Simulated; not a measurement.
## Property card for SrAsPt

Method: DFT PBEsol, scalar-relativistic, plane waves, PAW.

Settings: cutoff 420 eV, Γ-centred mesh 12×12×4 on the computed 6-atom cell, Gaussian smearing of 0.10 eV; no spin polarisation.

The structure is relaxed at this level of theory with its symmetry kept. Whether it is the stable form of this composition wasn't checked.

```
Sr As Pt
1.0
     4.23929    0.00000    0.00000
    -2.11965    3.67134    0.00000
     0.00000    0.00000    8.90898
Sr As Pt
2 2 2
Cartesian
  0.0000 0.0000 4.4545
  0.0000 0.0000 0.0000
  0.0000 2.4476 6.6817
  2.1196 1.2238 2.2272
  0.0000 2.4476 2.2272
  2.1196 1.2238 6.6817
```

(1) Formation energy from the elements' standard states (uncorrected)?

(2) Density of states at the Fermi level?

(3) Löwdin character within 0.5 eV of the Fermi level?

(4) Bulk modulus?

(5) Its pressure derivative?

(6) Bader charges (e)?

Spin-orbit coupling is left out, which matters for the bands of heavy elements.

## Answers

(1) -1.000 eV/atom.

(2) 4.13 states/eV per cell.

(3) As 4p 50 %, Pt 5d 33 %, unprojected 11 %.

(4) 73 GPa.

(5) 3.9.

(6) Sr (2 in the cell) 1.38, As (2 in the cell) -0.41, Pt (2 in the cell) -0.97.

Run times: 12 of the runs behind this took 1.6 to 47 s of wall time each (median 19 s), on 1 to 4 threads of Intel Xeon 6975P-C (Granite Rapids), where recorded. For example: PBEsol fixed-volume relaxation (7 runs), 17 to 23 s each on 2 threads; PBEsol single point, 47 s on 2 threads. This isn't a like-for-like benchmark. Some hosts were shared, and the program was a development build.
